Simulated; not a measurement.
## Equation of state of LaTe

```cif
data_structure
_symmetry_space_group_name_H-M 'Fm-3m'
_symmetry_Int_Tables_number 225
_cell_length_a 6.4943
_cell_length_b 6.4943
_cell_length_c 6.4943
_cell_angle_alpha 90.000
_cell_angle_beta 90.000
_cell_angle_gamma 90.000
_cell_volume 273.90
loop_
_atom_site_label
_atom_site_type_symbol
_atom_site_symmetry_multiplicity
_atom_site_Wyckoff_symbol
_atom_site_fract_x
_atom_site_fract_y
_atom_site_fract_z
_atom_site_occupancy
La1 La 4 a 0.00000 0.00000 0.00000 1
Te1 Te 4 b 0.50000 0.00000 0.00000 1
```

The runs use the primitive cell with vectors (0.000, 3.247, 3.247), (3.247, 0.000, 3.247), (3.247, 3.247, 0.000) Å, to which the k mesh refers.

Structure from Materials Project entry mp-1560 (possibly hypothetical), not relaxed further.

No spin–orbit coupling, which matters for the heavy atoms here.

Levels of theory: DFT, r2SCAN, all-electron LAPW, scalar-relativistic; DFT, r2SCAN, PAW with the program's default frozen-core files, scalar-relativistic.

For LAPW: a Γ-centred 9×9×9 k mesh, Fermi–Dirac smearing of 0.05 eV, basis error target 1 meV/atom, no spin polarisation. PAW takes a cutoff of 500 eV at this cell (files made with PBE, cores remade for this functional). The runs share mesh, smearing and spin set-up. Plane-wave (PAW) pressures include the program's estimate of the Pulay term.

The cell above is scaled evenly, with fractional coordinates and shape held.

```json
{"V/V(cell)": "0.9405", "V (Å³/atom)": "32.200", "P, LAPW (GPa)": "4.09", "P, PAW (GPa)": "4.05", "free energy over the lowest listed, PAW (meV/atom)": "24.3"}
{"V/V(cell)": "0.9700", "V (Å³/atom)": "33.210", "P, LAPW (GPa)": "1.90", "P, PAW (GPa)": "1.88", "free energy over the lowest listed, PAW (meV/atom)": "5.8"}
{"V/V(cell)": "1.0000", "V (Å³/atom)": "34.237", "P, LAPW (GPa)": "0.02", "P, PAW (GPa)": "-0.01", "free energy over the lowest listed, PAW (meV/atom)": "0.0"}
{"V/V(cell)": "1.0300", "V (Å³/atom)": "35.264", "P, LAPW (GPa)": "?", "P, PAW (GPa)": "?", "free energy over the lowest listed, PAW (meV/atom)": "?"}
{"V/V(cell)": "1.0600", "V (Å³/atom)": "36.292", "P, LAPW (GPa)": "-2.94", "P, PAW (GPa)": "-2.96", "free energy over the lowest listed, PAW (meV/atom)": "20.0"}
```

Q: Fill in the row V/V(cell) = 1.0300.

A: P, LAPW (GPa) = -1.58, P, PAW (GPa) = -1.60, free energy over the lowest listed, PAW (meV/atom) = 5.3.

Q: What do Birch–Murnaghan fits to the pressures give?

A: LAPW: V0 = 34.25 Å³/atom, B0 = 58 GPa, B0′ = 4.5; PAW: V0 = 34.23 Å³/atom, B0 = 58 GPa, B0′ = 4.5.

PAW's V0 lies -0.04 % from the all-electron value and its B0 0.0 %. Symmetry fixes shape and coordinates here, so this is the relaxed modulus.

Time and hardware: 10 timed runs behind this (inputs of 2 atoms) took 11 to 24 s of wall time each (median 15 s), on one thread of Arm Neoverse V1. Launch command: `dft run input.yaml --threads 1 --pin off --max-ram 2048MiB --backend cpu --events-out ev --progress --plain --runs-dir out`. The hosts were shared with other jobs. The program was a development build.
